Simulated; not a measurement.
The cell is COD entry 1510723, as deposited and not checked against the literature; nothing was relaxed.

An input for LaB2Ir3: DFT, PBE, all-electron LAPW, scalar-relativistic.

```yaml
crystal:
  lattice:
    - [5.5430005139, 0.0, 0.0]
    - [-2.771500257, 4.8003792582, 0.0]
    - [0.0, 0.0, 3.116]
  atoms:
    - { symbol: La, position: [0.0, 0.0, 0.0] }
    - { symbol: B, position: [0.3333333333, 0.6666666667, 0.0] }
    - { symbol: B, position: [0.6666666667, 0.3333333333, 0.0] }
    - { symbol: Ir, position: [0.5, 0.0, 0.5] }
    - { symbol: Ir, position: [0.5, 0.5, 0.5] }
    - { symbol: Ir, position: [0.0, 0.5, 0.5] }
kpoints:
  mp_grid: { grid: [7, 7, 10] }
  band_path:
    path:
      - [0.0, 0.0, 0.0]
      - [0.5, 0.0, 0.0]
      - [0.3333333333, 0.3333333333, 0.0]
      - [0.0, 0.0, 0.0]
      - [0.0, 0.0, 0.5]
      - [0.5, 0.0, 0.5]
      - [0.3333333333, 0.3333333333, 0.5]
      - [0.0, 0.0, 0.5]
      - [0.5, 0.0, 0.5]
    npoints: 8
scf:
  occupations: { method: fermi_dirac, width: 0.05 }
hamiltonian:
  xc: pbe
  pseudopotentials: { kind: all_electron, lapw: { basis_error: 0.001 } }
output:
  forces: true
  stress: true
  eigenvalues: true
  populations: true
  dos: { projected: true, de: 0.2, e_range: [-14, 8] }
```

Set-up and iterations as logged by the program (the results part is left out, to be predicted):

```
La: projections on atomic orbitals take those of the free atom 1s2 2s2 2p6 3s2 3p6 3d10 4s2 4p6 4d10 4f0 5s2 5p6 5d1 6s2, of charge +0.00 (hamiltonian.pseudopotentials.projection_atoms)
B: projections on atomic orbitals take those of the free atom 1s2 2s2 2p1, of charge +0.00 (hamiltonian.pseudopotentials.projection_atoms)
Ir: projections on atomic orbitals take those of the free atom 1s2 2s2 2p6 3s2 3p6 3d10 4s2 4p6 4d10 4f14 5s2 5p6 5d7 6s2, of charge +0.00 (hamiltonian.pseudopotentials.projection_atoms)
LAPW: plane waves up to 8.707 Å⁻¹, error target 1.0e-3 eV per atom; small_component_spin mean_spin; B in spheres of 0.887 Å, 5 of its electrons in bands, Dirac shells []; La in spheres of 1.346 Å, 29 of its electrons in bands, Dirac shells []; Ir in spheres of 1.346 Å, 41 of its electrons in bands, Dirac shells []
Engine: dft
Pseudopotentials: kind: all_electron
Pseudopotential: La, LAPW, valence charge 29, Koelling and Harmon's equation, gaussian nucleus
Pseudopotential: B, LAPW, valence charge 5, Koelling and Harmon's equation, gaussian nucleus
Pseudopotential: Ir, LAPW, valence charge 41, Koelling and Harmon's equation, gaussian nucleus
Functional definition: PBE
  parameter kappa = 0.804
  parameter beta = 0.06672455060314922
  exchange = pbe_x(kappa = kappa, mu = beta*pi^2/3)
  correlation = pbe_c(beta = beta)
Crystal: 6 atoms, lattice volume = 82.912 Å³
Basis set: ecut = 288.8327567990461 eV, 915 PW (Γ), exchange–correlation at level 2
Bands: 98, of which v1, the nominal top of the filled ones, is band 81 counted from 1 (80 counted from 0)
Symmetry: 24 space group operations
Space group: P6/mmm (ITA 191), of the structure as read, at distance tolerance 4.4e-5 Å
k-points: 48 of 490
Non-local potential: La, projectors of the file, none
Non-local potential: B, projectors of the file, none
Non-local potential: Ir, projectors of the file, none
Initial density: superposition of atomic densities (chi_scale 0.1, normalization cell, long waves kept (reshape's long-wave potential 0.00 eV rms))
Initial wavefunctions: plane waves of lowest kinetic energy (no species holds an atomic orbital)
Functional: x = pbe(κ = 0.804, μ = 0.2195149727645171), c = pbe(β = 0.06672455060314922)
iter 1 solved again at ethr=7.31e-4 eV; its pass at ethr=1.00e-1 eV (dr2=1.18e0 eV) is discarded
SCF iter   1: F=—  HF=-1687543.029526 eV  |F-HF|=—  |Δ(HF+E_count)|=         —  Δρ=3.58e-2  dr2=1.19e0  ethr=7.31e-4  ⟨swp⟩=2.0  Hψ=29185  notcnv=0
SCF iter   2: F=—  HF=-1687542.642002 eV  |F-HF|=—  |Δ(HF+E_count)|=   3.88e-1  Δρ=1.91e-2  dr2=8.04e-1  ethr=7.31e-4  ⟨swp⟩=2.4  Hψ=14476  notcnv=0
SCF iter   3: F=—  HF=-1687542.342373 eV  |F-HF|=—  |Δ(HF+E_count)|=   3.00e-1  Δρ=1.18e-2  dr2=1.78e-1  ethr=4.96e-4  ⟨swp⟩=2.0  Hψ=13826  notcnv=0
SCF iter   4: F=—  HF=-1687542.314200 eV  |F-HF|=—  |Δ(HF+E_count)|=         —  Δρ=4.25e-3  dr2=3.82e-2  ethr=1.10e-4  ⟨swp⟩=2.1  Hψ=14022  notcnv=0
the basis was enlarged: its passes take 1.8 MiB over the memory plan, 2 of 2 planned eigensolver slots
SCF iter   5: F=—  HF=-1687542.308859 eV  |F-HF|=—  |Δ(HF+E_count)|=   5.34e-3  Δρ=2.07e-3  dr2=6.31e-3  ethr=2.36e-5  ⟨swp⟩=2.0  Hψ=13666  notcnv=0
iter 6 solved again at ethr=3.14e-7 eV; its pass at ethr=3.90e-6 eV (dr2=5.09e-4 eV) is discarded
SCF iter   6: F=—  HF=-1687542.306542 eV  |F-HF|=—  |Δ(HF+E_count)|=   2.32e-3  Δρ=7.09e-4  dr2=5.09e-4  ethr=3.14e-7  ⟨swp⟩=2.0  Hψ=23253  notcnv=0
SCF iter   7: F=—  HF=-1687542.306337 eV  |F-HF|=—  |Δ(HF+E_count)|=   2.06e-4  Δρ=3.03e-4  dr2=1.23e-4  ethr=3.14e-7  ⟨swp⟩=2.2  Hψ=13677  notcnv=0
SCF iter   8: F=—  HF=-1687542.306330 eV  |F-HF|=—  |Δ(HF+E_count)|=   6.69e-6  Δρ=9.61e-5  dr2=1.09e-5  ethr=7.56e-8  ⟨swp⟩=2.1  Hψ=13672  notcnv=0
SCF iter   9: F=—  HF=-1687542.306323 eV  |F-HF|=—  |Δ(HF+E_count)|=   7.18e-6  Δρ=5.09e-5  dr2=2.34e-6  ethr=6.70e-9  ⟨swp⟩=2.4  Hψ=13695  notcnv=0
SCF iter  10: F=—  HF=-1687542.306323 eV  |F-HF|=—  |Δ(HF+E_count)|=   9.69e-8  Δρ=1.78e-5  dr2=3.37e-7  ethr=1.45e-9  ⟨swp⟩=2.1  Hψ=13673  notcnv=0
SCF iter  11: F=-1687542.306323 eV  HF=-1687542.306323 eV  |F-HF|=8.22e-8  |Δ(HF+E_count)|=   3.80e-8  Δρ=6.18e-6  dr2=6.26e-8  ethr=2.08e-10  ⟨swp⟩=2.4  Hψ=13689  notcnv=0
```

What pressure will this run report?

4.12 GPa (positive in compression).

Is there a band gap?

none: bands cross the Fermi level, a metal.

Cost: the run behind this (6 atoms in its input) took 72 s of wall time on 2 threads (processor not recorded). The program was a development build.
